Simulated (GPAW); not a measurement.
The system is MgAl2C2.

```
Al Mg C
1.0
     3.37700    0.00000    0.00000
    -1.68850    2.92457    0.00000
     0.00000    0.00000    5.81700
Al Mg C
2 1 2
Direct
  0.66667 0.33333 0.62270
  0.33333 0.66667 0.37730
  0.00000 0.00000 0.00000
  0.66667 0.33333 0.26540
  0.33333 0.66667 0.73460
```

Base run:

| Item | Value |
| --- | --- |
| Program | GPAW 26.7.0 |
| Functional | RPBE |
| Potentials or basis | the program's PAW data sets (release 1.2.1) made for this functional |
| Cutoff | 800 eV |
| Basis | pw |
| k mesh | 7 × 7 × 4 |
| Occupations | fermi-dirac, width 0.05 eV |
| Spin | no spin polarisation |

Its results: band gap on the k mesh 1.66 eV, indirect (least direct gap 2.57 eV); pressure 6.7 GPa; largest force 3.133 eV/Å.

**Question.** After a change of settings the same cell gave: band gap on the k mesh 1.66 eV, indirect (least direct gap 2.57 eV); pressure 6.0 GPa; largest force 3.123 eV/Å. Which change was it?
A. functional from RPBE to LDA
B. functional from RPBE to PBEsol; potentials or basis from the program's PAW data sets (release 1.2.1) made for this functional to PAW data sets generated in the run's folder for this functional
C. functional from RPBE to BLYP; potentials or basis from the program's PAW data sets (release 1.2.1) made for this functional to PAW data sets generated in the run's folder for this functional
D. functional from RPBE to revPBE

**Answer.** D.

Caveats: forces of over 1 eV/Å show positions far from the minimum, so gaps and moduli don't describe the material at rest.

Runs at the PBE level aren't shown here.

Wall times with 5 atoms in the input: revPBE band structure, 1.7 min; PBEsol band structure, 1.7 min; BLYP band structure, 1.8 min; RPBE band structure, 1.8 min; LDA band structure, 1.8 min. They ran on one thread of AMD EPYC 7R43 (Zen 3). Each time covers all that its run computed. The hosts were shared with other jobs.
